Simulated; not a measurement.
KHgAs: do energies and stresses tell the same story?

Computed with DFT r2SCAN, scalar-relativistic, plane waves, PAW.

Cutoff 500 eV; k points 9×9×4 on the computed 6-atom cell (Γ-centred); Gaussian smearing, width 0.10 eV; no spin polarisation.

Relaxed cell: P6_3/mmc, a = 4.558 Å, b = 4.558 Å, c = 9.949 Å, α = 90.00°, β = 90.00°, γ = 120.00°, 6 atoms in the primitive cell. Whether it is the stable form of this composition wasn't checked.

Energies at zero smearing and pressures from the stress tensor, at volumes with shape and atoms relaxed:
| V (Å³/atom) | E − E(first) (meV/atom) | P (GPa) |
| --- | --- | --- |
| 28.043 | 0.00 | 1.70 |
| 28.938 | -6.90 | 0.80 |
| 29.833 | -9.15 | 0.01 |
| 30.728 | -7.35 | -0.65 |
| 31.623 | -2.04 | -1.23 |

Q: Check P = −dE/dV between neighbouring volumes, and get the bulk modulus from the pressures alone.

A: With 1 eV/Å³ = 160.2 GPa:
| middle V (Å³/atom) | −ΔE/ΔV (GPa) | mean P (GPa) |
| --- | --- | --- |
| 28.491 | 1.235 | 1.252 |
| 29.386 | 0.402 | 0.408 |
| 30.281 | -0.322 | -0.319 |
| 31.176 | -0.950 | -0.941 |

The two differ by 0.02 GPa at most. The mean of two end pressures misses the average over a step by about ΔV² P″/12, up to 0.01 GPa here; with that taken off 0.01 GPa remains. Around V = 29.833 Å³/atom, the two neighbours give B = −V ΔP/ΔV = 29.833 × 1.45 / 1.790 = 24.2 GPa, against B0 = 24.0 GPa from the Birch–Murnaghan fit of the energies.

Spin–orbit coupling is left out, which can shift energies with elements as heavy as these.

Cost: 6 runs of about 32 core-minutes in all, on Arm Neoverse N1 (shared hosts).